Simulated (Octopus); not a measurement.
CaF2:

```
Ca F
1.0
     3.74957    0.00000    0.00000
     0.00000    3.74957    0.00000
     0.00000    0.00000    3.02289
Ca F
1 2
Direct
  0.00000 0.00000 0.50000
  0.50000 0.00000 0.00000
  0.00000 0.50000 0.00000
```

The cell comes from a database or a generator and needn't be the stable form of this composition.

| Property | Result |
| --- | --- |
| Program | Octopus 16.4 |
| Task | single point |
| Functional | PBEsol |
| Potentials or basis | pseudodojo_pbesol (PseudoDojo 0.4, PBEsol) |
| Grid spacing | 0.117 × 0.117 × 0.116 Å |
| k mesh | 7 × 7 × 9 |
| Occupations | fermi-dirac, width 0.05 eV |
| Spin | no spin polarisation |

On this cell: largest force under 0.003 eV/Å; band gap on the k mesh 5.11 eV, indirect (least direct gap 5.66 eV).

The same run follows on a disturbed copy (atoms moved at random, drawn with an rms of 0.05 Å):

```
Ca F
1.0
     3.74957    0.00000    0.00000
     0.00000    3.74957    0.00000
     0.00000    0.00000    3.02289
Ca F
1 2
Direct
  0.99767 0.00677 0.51218
  0.49750 0.98935 0.00991
  0.01195 0.50573 0.00028
```

Task: What does the disturbed cell give?

Result: The energy moves by +4.5 meV/atom; largest force 0.288 eV/Å; band gap on the k mesh 5.11 eV, indirect (least direct gap 5.65 eV).

Forces on the atoms (eV/Å):
```
Ca   0.046 -0.061 -0.047
F    0.160  0.238  0.031
F   -0.206 -0.176  0.017
```

Caveats: an odd mesh through Γ misses points on the zone boundary, where band edges often lie.

Of two timed runs behind this (PBEsol single point; inputs of 3 atoms), the shorter took 15 min of wall time and the longer 72 min, on one thread of Arm Neoverse N1. Launch command: `OMP_NUM_THREADS=1 octopus > out.log`. The hosts were shared, so the times are rough.
